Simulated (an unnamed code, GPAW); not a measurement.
YHSe: PBE in single-zeta orbitals, run from Python

These are simulated results from GPAW 26.7.0, not measurements. The cell began as a database structure and was relaxed with r2SCAN in plane waves (unnamed code). It may be hypothetical. All runs are without spin polarisation.

The symmetry is P-6m2 (No. 187, hexagonal); a = 3.839 Å, c = 3.919 Å in the conventional setting, 16.67 Å³ an atom. Y has 3 H at 2.22 Å and 6 Se at 2.96 Å; H has 3 Y at 2.22 Å and 6 Se at 2.96 Å; Se has 6 Y at 2.96 Å and 6 H at 2.96 Å.

The basis is minimal: single zeta, one radial function for each shell that the log's basis lists. It describes the filled bands fairly and the empty ones poorly.

Input script:

```python
import json
from ase import Atoms
from gpaw import GPAW, PW, FermiDirac

atoms = Atoms(['Y', 'H', 'Se'],
              cell=[[3.83893, 0.0, 0.0], [-1.919465, 3.324611, -0.0], [0.0, 0.0, 3.918751]],
              scaled_positions=[[-0.0, -0.0, -0.0], [0.333333, 0.666667, 0.0], [0.666667, 0.333333, 0.5]],
              pbc=True)
calc = GPAW(mode='lcao', basis='sz(dzp)', h=0.2, xc='PBE', kpts={'size': (6, 6, 4), 'gamma': True},
            occupations=FermiDirac(0.02), maxiter=100, legacy_gpaw=True, txt='gpaw.txt')
atoms.calc = calc
res = {'energy': atoms.get_potential_energy(force_consistent=True)}
res['electrons'] = calc.get_number_of_electrons()
res['k'] = calc.get_ibz_k_points().tolist()
res['levels'] = [calc.get_eigenvalues(kpt=i).tolist() for i in range(len(res['k']))]
points = [[0.0, 0.0, 0.0], [0.5, 0.0, 0.0], [0.333333, 0.333333, 0.0], [0.0, 0.0, 0.5], [0.5, 0.0, 0.5], [0.333333, 0.333333, 0.5]]
bands = calc.fixed_density(kpts=points, symmetry='off', txt='bands.txt')
res['points'] = [bands.get_eigenvalues(kpt=i).tolist() for i in range(len(points))]
json.dump(res, open('results.json', 'w'))
print('free energy (eV):', round(res['energy'], 5))
```

Command: `python run.py`.

The log gpaw.txt, trimmed of paths, versions and times, then the last line on the terminal. An iter line gives the energy in eV and the logarithms of the changes of orbitals (plane waves alone) and density (c: converged):

```
___ ___ ___ _ _ _
 |   |   |_  | | | |

 | | | | | . | | | |

 |__ |  _|___|_____|  26.7.0
 |___|_|

Input parameters:
  basis: sz(dzp)
  h: 0.2
  kpts: {gamma: True,
         size: (6, 6, 4)}
  maxiter: 100
  mode: lcao
  occupations: {fixmagmom: False,
                name: fermi-dirac,
                width: 0.02}
  xc: PBE

System changes: positions, numbers, cell, pbc, initial_charges, initial_magmoms

Initialize ...

species:
  Y:
    name:    Yttrium
    Z:       39.0
    valence: 11
    core:    28
    charge:  0.0  # [|e|]
    compensation charges:
      type: gauss
      rc: 0.40  # [Å]
      lmax: 2
    cutoffs:
      filter: 2.39  # [Å]
      core: 1.70  # [Å]
    projectors
    | kind |    occ | energy [eV] | rcut [Å] |

    |------|--------|-------------|----------|

    |   4s |  2.000 |     -47.973 |    1.328 |

    |   5s |  2.000 |      -4.101 |    1.328 |

    |   4p |  6.000 |     -27.921 |    1.318 |

    |   5p |  0.000 |      -1.441 |    1.318 |

    |   4d |  1.000 |      -2.517 |    1.286 |

    |    d |        |      24.695 |    1.286 |

    LCAO basis set for Y:
      Name: sz(dzp)
      Number of radial functions: 5
      Number of spherical harmonics: 13
        l=0, rc=4.0469 Bohr: 4s-sz confined orbital
        l=0, rc=10.5938 Bohr: 5s-sz confined orbital
        l=1, rc=4.7344 Bohr: 4p-sz confined orbital
        l=1, rc=13.8750 Bohr: 5p-sz confined orbital
        l=2, rc=8.9531 Bohr: 4d-sz confined orbital
      Number of RI-basis functions 0

  H:
    name:    Hydrogen
    Z:       1.0
    valence: 1
    core:    0
    charge:  0.0  # [|e|]
    compensation charges:
      type: gauss
      rc: 0.15  # [Å]
      lmax: 2
    cutoffs:
      filter: 0.85  # [Å]
      core: 0.53  # [Å]
    projectors
    | kind |    occ | energy [eV] | rcut [Å] |

    |------|--------|-------------|----------|

    |   1s |  1.000 |      -6.494 |    0.476 |

    |    s |        |      20.717 |    0.476 |

    |    p |        |       0.000 |    0.476 |

    LCAO basis set for H:
      Name: sz(dzp)
      Number of radial functions: 1
      Number of spherical harmonics: 1
        l=0, rc=6.4219 Bohr: 1s-sz confined orbital
      Number of RI-basis functions 0

  Se:
    name:    Selenium
    Z:       34.0
    valence: 6
    core:    28
    charge:  0.0  # [|e|]
    compensation charges:
      type: gauss
      rc: 0.27  # [Å]
      lmax: 2
    cutoffs:
      filter: 1.77  # [Å]
      core: 2.67  # [Å]
    projectors
    | kind |    occ | energy [eV] | rcut [Å] |

    |------|--------|-------------|----------|

    |   4s |  2.000 |     -17.277 |    0.847 |

    |   4p |  4.000 |      -6.512 |    1.005 |

    |    s |        |       9.935 |    0.847 |

    |    p |        |      20.699 |    1.005 |

    |    d |        |       0.000 |    0.847 |

    LCAO basis set for Se:
      Name: sz(dzp)
      Number of radial functions: 2
      Number of spherical harmonics: 4
        l=0, rc=5.7344 Bohr: 4s-sz confined orbital
        l=1, rc=7.2656 Bohr: 4p-sz confined orbital
      Number of RI-basis functions 0

Reference energy: -158207.406225  # eV

Spin-paired calculation

Convergence criteria:
 Maximum [total energy] change in last 3 cyles: 0.0005 eV / valence electron
 Maximum integral of absolute [dens]ity change: 0.0001 electrons / valence electron
 Maximum integral of absolute [eigenst]ate change: 4e-08 eV^2 / valence electron
 Maximum number of scf [iter]ations: 100
 (Square brackets indicate name in SCF output, whereas a 'c' in
 the SCF output indicates the quantity has converged.)

Symmetries present (total): 2

  ( 1  0  0)  ( 1  0  0)
  ( 0  1  0)  ( 0  1  0)
  ( 0  0  1)  ( 0  0 -1)

144 k-points: 6 x 6 x 4 Monkhorst-Pack grid + [1/12,1/12,1/8]
60 k-points in the irreducible part of the Brillouin zone
       k-points in crystal coordinates                weights
   0:     0.00000000    0.00000000    0.00000000          1/144
   1:     0.00000000    0.00000000    0.25000000          2/144
   2:     0.00000000    0.00000000    0.50000000          1/144
   3:     0.00000000    0.16666667    0.00000000          2/144
   4:     0.00000000    0.16666667    0.25000000          4/144
   5:     0.00000000    0.16666667    0.50000000          2/144
   6:     0.00000000    0.33333333    0.00000000          2/144
   7:     0.00000000    0.33333333    0.25000000          4/144
   8:     0.00000000    0.33333333    0.50000000          2/144
   9:     0.00000000    0.50000000    0.00000000          1/144
          ...
  59:     0.50000000    0.50000000    0.50000000          1/144

Wave functions: LCAO
  Diagonalizer: Serial LAPACK
  Atomic Correction: dense with blas
  Data-type: complex

Occupation numbers: Fermi-Dirac:
  width: 0.0200  # eV

Eigensolver
   LCAO using direct dense diagonalizer

Densities:
  Coarse grid: 16*16*20 grid
  Fine grid: 32*32*40 grid
  Total Charge: 0.000000

Density mixing:
  Method: separate
  Backend: msr1
  Linear mixing parameter: 0.05
  old densities: 10
  Width of damping distribution: 1.1
  Damping of long wavelength oscillations: 20

Hamiltonian:
  XC and Coulomb potentials evaluated on a 32*32*40 grid
  Using the PBE Exchange-Correlation functional
  Interpolation: tri-quintic (5. degree polynomial)
  Poisson solver: FastPoissonSolver using
    Stencil: 8*3+1=25 point O(h^6) finite-difference Laplacian
    FFT axes: [np.int64(0), np.int64(1), np.int64(2)]
    FST axes: []

XC parameters: PBE with 2 nearest neighbor stencil

Total number of cores used: 1

Number of atoms: 3
Number of atomic orbitals: 18
Number of bands in calculation: 15
Number of valence electrons: 18
Bands to converge: occupied
Positions:
   0 Y      0.000000    0.000000    0.000000    ( 0.0000,  0.0000,  0.0000)
   1 H     -0.000002    2.216408    0.000000    ( 0.0000,  0.0000,  0.0000)
   2 Se     1.919467    1.108203    1.959375    ( 0.0000,  0.0000,  0.0000)

Unit cell:
           periodic     x           y           z      points  spacing
  1. axis:    yes    3.838930    0.000000    0.000000    16     0.2078
  2. axis:    yes   -1.919465    3.324611   -0.000000    16     0.2078
  3. axis:    yes    0.000000    0.000000    3.918751    20     0.1959

  Lengths:   3.838930   3.838930   3.918751
  Angles:   90.000000  90.000000 119.999999

Effective grid spacing dv^(1/3) = 0.2138

iter:   1   -15.623318        c
iter:   2   -15.541983        c -1.23
iter:   3   -15.112155        c -1.26
iter:   4   -15.112025        c -2.14
iter:   5   -15.113005c       c -2.30
iter:   6   -15.113002c       c -3.17
iter:   7   -15.113001c       c -3.99
iter:   8   -15.113000c       c -4.41c

Converged after 8 iterations.

Energy contributions relative to reference atoms: (reference = -158207.406225)

Kinetic:        +10.010913
Potential:      -10.650256
External:        +0.000000
XC:             -14.537939
Entropy (-ST):   -0.000000
Local:           +0.064282
SIC:             +0.000000
--------------------------
Free energy:    -15.113000
Extrapolated:   -15.113000

Showing only first 2 kpts
 Kpt  Band  Eigenvalues  Occupancy
  0     7      5.70616    2.00000
  0     8      5.70784    2.00000
  0     9      9.13240    0.00000
  0    10     11.13493    0.00000

  1     7      5.92640    2.00000
  1     8      6.64069    2.00000
  1     9      9.67446    0.00000
  1    10      9.67472    0.00000

Fermi level: 8.01522

Gap: 1.840 eV
Transition (v -> c):
  (s=0, k=2, n=8, [0.00, 0.00, 0.50]) -> (s=0, k=0, n=9, [0.00, 0.00, 0.00])
Direct/indirect transitions are different
Direct gap: 1.850 eV
Transition at: (s=0, k=2, n=8, [0.00, 0.00, 0.50])

free energy (eV): -15.113
```

The gap in the log is over the mesh alone; results.json adds the listed points. PBE in single-zeta orbitals gives a gap of 1.84 eV. On the same cell, plane-wave PBE (unnamed code, 12×12×6 k points and the special points) gives a gap of 1.56 eV and r2SCAN a gap of 2.07 eV; on shared hosts these took about 7.6 and 18 core-seconds on the 3-atom cell. Semilocal gaps usually lie below measured ones.

The runs are scalar-relativistic, without spin-orbit coupling.
